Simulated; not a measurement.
Al₃Cu₂: zone-centre modes under pressure

Al₃Cu₂, P-3m1, a = 4.145 Å, c = 5.047 Å. The structure is a Materials Project entry; whether it is the stable form wasn't checked. The program: PBE, PAW, 420 eV, Γ-centred 12×12×8 mesh on 5 atoms, Fermi-Dirac smearing 0.15 eV; no spin polarisation. Cell and atoms are relaxed at each pressure with the symmetry kept; optical modes at Γ by linear response, in cm⁻¹, matched by rank (the highest 3 distinct ones).

| P (GPa) | V (Å³/atom) | ω1 | ω2 | ω3 |
| --- | --- | --- | --- | --- |
| 0 | 15.020 | 305.4 | 308.0 | 339.2 |
| 2 | 14.736 | 317.0 | 319.3 | 350.9 |
| 6 | 14.249 | ? | ? | ? |

Get each mode's Grüneisen parameter γ = −d ln ω/d ln V from the other rows and predict the missing frequencies.

ln(V/V0) = 0.0000, -0.0191, -0.0527; a line through ln(ω/ω0) of the 2 known rows gives ω1: γ = 1.952, predicted 338.5, computed 337.8; ω2: γ = 1.886, predicted 340.2, computed 339.4; ω3: γ = 1.775, predicted 372.5, computed 372.0. The worst miss is 0.2 %, or 3 % of the shift under pressure, so a constant γ serves at that level. In a metal these frequencies hang on the mesh and smearing.

Cost: 3 runs of about 29 core-minutes in all, on Arm Neoverse V1 (shared hosts).